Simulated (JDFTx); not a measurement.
# ScS: single point with PBE

ScS:

```
Sc S
1.0
     0.00000    2.58300    2.58300
     2.58300    0.00000    2.58300
     2.58300    2.58300    0.00000
Sc S
1 1
Direct
  0.50000 0.50000 0.50000
  0.00000 0.00000 0.00000
```

* Program: JDFTx 1.7.0 (patched build)
* Task: single point
* Functional: PBE
* Potentials or basis: PseudoDojo-SR-PBE-0.5-standard with smoothed tails
* Cutoff: 1061 eV
* Density cutoff: 8490 eV
* k mesh: 9 × 9 × 9
* Occupations: fermi-dirac, width 0.05 eV
* Spin: no spin polarisation

- Pressure: 3.1 GPa
- Band gap on the k mesh: none (metal or under the smearing width)
- Loewdin charges: Sc +0.51; S -0.40 e

Levels at points of the mesh, in eV from the Fermi level:
| k point | band 5 | band 6 | band 7 | band 8 | band 9 | band 10 | band 11 | band 12 | band 13 | band 14 |
| --- | --- | --- | --- | --- | --- | --- | --- | --- | --- | --- |
| (0.00, 0.00, 0.00) | -15.61 | -3.00 | -3.00 | -3.00 | -0.32 | -0.32 | -0.32 | 0.19 | 0.19 | 2.66 |

Wall time 64 s on 1 thread of Arm Neoverse V2 (shared host), peak memory 0.12 GiB.

Caveat: the atomic charges don't sum to the cell's charge.
